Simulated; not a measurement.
The system is ZnS (Wurtzite-2H).

```
Zn S
1.0
     3.81100    0.00000    0.00000
    -1.90550    3.30042    0.00000
     0.00000    0.00000    6.23400
Zn S
2 2
Direct
  0.66667 0.33333 0.50000
  0.33333 0.66667 0.00000
  0.66667 0.33333 0.88500
  0.33333 0.66667 0.38500
```

Base run:

* Program: an electronic-structure code
* Functional: r2SCAN
* Potentials or basis: all-electron LAPW, scalar-relativistic
* Cutoff: 264 eV
* Density cutoff: 1057 eV
* Basis error allowed: 0.002 eV/atom
* k mesh: 8 × 8 × 5
* Occupations: fermi-dirac, width 0.05 eV
* Spin: no spin polarisation

Its results: band gap on the k mesh 2.83 eV, direct; pressure 0.2 GPa; largest force 0.318 eV/Å.

Task: After a change of settings the same cell gave: band gap on the k mesh 2.11 eV, direct; pressure -1.3 GPa; largest force 0.306 eV/Å. Which change was it?
A. functional from r2SCAN to PBE
B. functional from r2SCAN to LDA
C. functional from r2SCAN to PBE; basis error allowed from 0.002 eV/atom to 0.001 eV/atom
D. functional from r2SCAN to PBEsol

Result: D.

r2SCAN gives the wider gap, since meta-GGAs in the generalised Kohn-Sham scheme recover part of the derivative discontinuity.

Not every run made on this cell is shown here.

Wall times with 4 atoms in the input: PBE single point, 26 s; LDA band structure, 31 s; PBE band structure, 32 s; PBEsol band structure, 32 s; r2SCAN band structure, 35 s. They ran on 2 threads of Arm Neoverse V1. Each time covers all that its run computed. The hosts were shared with other jobs. The program was a development build.
